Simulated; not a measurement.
# What DFT gives for Ba3Lu4O9

```
CELL_PARAMETERS angstrom
2.98657 5.17289 0.00000
-2.98657 5.17289 0.00000
0.00000 -3.44859 8.17320
ATOMIC_POSITIONS crystal
Lu 0.43730 0.43730 0.31190
Ba 0.00000 0.00000 0.00000
Lu 0.86800 0.86800 0.60400
Ba 0.17470 0.17470 0.52410
Lu 0.73310 0.73310 0.19930
Lu 0.31780 0.31780 0.95340
Ba 0.58680 0.58680 0.76040
O 0.14600 0.03200 0.77100
O 0.59300 0.14600 0.77100
O 0.03200 0.59300 0.77100
O 0.11200 0.59200 0.41700
O 0.71300 0.11200 0.41700
O 0.59200 0.71300 0.41700
O 0.05600 0.47600 0.10800
O 0.57600 0.05600 0.10800
O 0.47600 0.57600 0.10800
```

Method: PBE, no spin polarisation; PAW, plane waves to 420 eV, 5×5×5 Γ-centred mesh, fermi-dirac occupations (width 0.1 eV), atoms fixed.

Task: Describe some of the short contacts.

Result: Lu–O at 2.00 Å: least valence density 0.82 e/Å³ and ELF 0.20 there. Ba–O at 2.56 Å: least valence density 0.31 e/Å³ and ELF 0.16 there, a closed-shell (ionic or weak) contact. Both are smooth PAW fields, read partly inside the augmentation spheres.

Task: Is the cell too large or too small?

Result: The pressure is 10.6 GPa (compression positive), so with the atoms held at these fractions the cell would first expand; the forces are large, so a full relaxation may end otherwise. The principal stresses 9.7, 9.7, 12.3 GPa differ, so its shape would change too.

Task: Where is the largest force?

Result: The largest is on Lu5: 4.81 eV/Å, components (0.00, 0.00, 4.81). It makes 112° with the line to a nearest neighbour, O14 at 2.00 Å.

Task: How is the charge shared?

Result: Bader charges in e: Ba +1.45, Lu +2.02 to +2.07, O -1.41 to -1.37. In the mean Lu gives up most and O takes most.

Task: Metal or insulator? Give the gap.

Result: The gap on the k mesh is 3.48 eV; the mesh may miss the band edges, so the true gap of this level can be smaller.

Origin: a database entry at a rescaled volume. Caveats: an odd or shifted mesh can miss the band edges, so this level's true gap may be smaller; forces this large suggest misplaced atoms in the database entry; atoms or cell far from equilibrium.

Time and hardware: the run behind this (16 atoms in its input) took 3.4 min (wall time) on one thread (processor not recorded). The program was a development build.
